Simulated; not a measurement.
Level of theory: DFT PBE, scalar-relativistic, plane waves, PAW. Settings: cutoff 420 eV, Γ-centred meshes spaced at most about 0.3 Å⁻¹, and about 0.25 Å⁻¹ or finer for metals (2π included), Gaussian smearing. Collinear spin in cells that started with moments and kept them past the coarse steps, no spin elsewhere.

All energies are static (0 K, no zero-point motion). Lower structures may exist.

**Question.** Order these relaxed structures of AlFe by energy, lowest first, with the energy over the lowest of them.
A.

```xyz
2
Lattice="0.0000 2.4562 2.4562 2.4562 0.0000 2.4562 2.4562 2.4562 0.0000" Properties=species:S:1:pos:R:3 pbc="T T T"
Al    2.4562    2.4562    2.4562
Fe    0.0000    0.0000    0.0000
```

B.

```xyz
2
Lattice="2.8746 0.0000 0.0000 0.0000 2.8746 0.0000 0.0000 0.0000 2.8746" Properties=species:S:1:pos:R:3 pbc="T T T"
Al    0.0000    0.0000    0.0000
Fe    1.4373    1.4373    1.4373
```

C.

```xyz
4
Lattice="-2.0829 2.0829 2.9111 2.0829 -2.0829 2.9111 2.0829 2.0829 -2.9111" Properties=species:S:1:pos:R:3 pbc="T T T"
Al    0.0000    0.0000    2.9111
Al    2.0829    0.0000    1.4556
Fe    0.0000    0.0000    0.0000
Fe    0.0000    2.0829    1.4556
```

D.

```xyz
4
Lattice="1.2977 -4.0664 0.0000 1.2977 4.0664 0.0000 0.0000 0.0000 5.1194" Properties=species:S:1:pos:R:3 pbc="T T T"
Al    1.2977    0.0000    3.8396
Al    1.2977    0.0000    1.2799
Fe    0.6489    2.0332    2.5597
Fe    0.6489   -2.0332    0.0000
```

**Answer.** B (0 meV/atom), C (124 meV/atom), D (349 meV/atom), A (713 meV/atom). Forms: B caesium chloride type, Pm-3m, moments up to 0.7 μB; C Al and Fe ordered on bcc sites, I4_1/amd, moments up to 2.0 μB; D Cccm, moments up to 2.1 μB; A rock salt type, Fm-3m, moments up to 2.1 μB. Counting all near atoms (those within 1.25 times the shortest distance at each site; a plus sign parts nearer from farther groups): B has Al 8+6, Fe 8+6; C has Al 8+6, Fe 8+6; D has Al 8+4, Fe 6+8; A has Al 6, Fe 6.

The magnetic state reached may not be the lowest. The Pm-3m cell at 11.9 Å³/atom was relaxed from a cell as deposited in COD. Cells relaxed within their symmetry can be saddle points. Some types were kept out of the candidates beforehand, so the set may lack a known form.

Time and hardware: 4 of the runs behind this (PBE cell relaxation; inputs of 2 to 4 atoms) took 43 s to 7 min of wall time each, on one thread of Arm Neoverse V1. Launch command: `dft run input.yaml --threads 1 --pin off --max-ram 2560MiB --backend cpu --events-out ev --progress --plain --runs-dir out`. The hosts were shared with other jobs. The program was a development build.
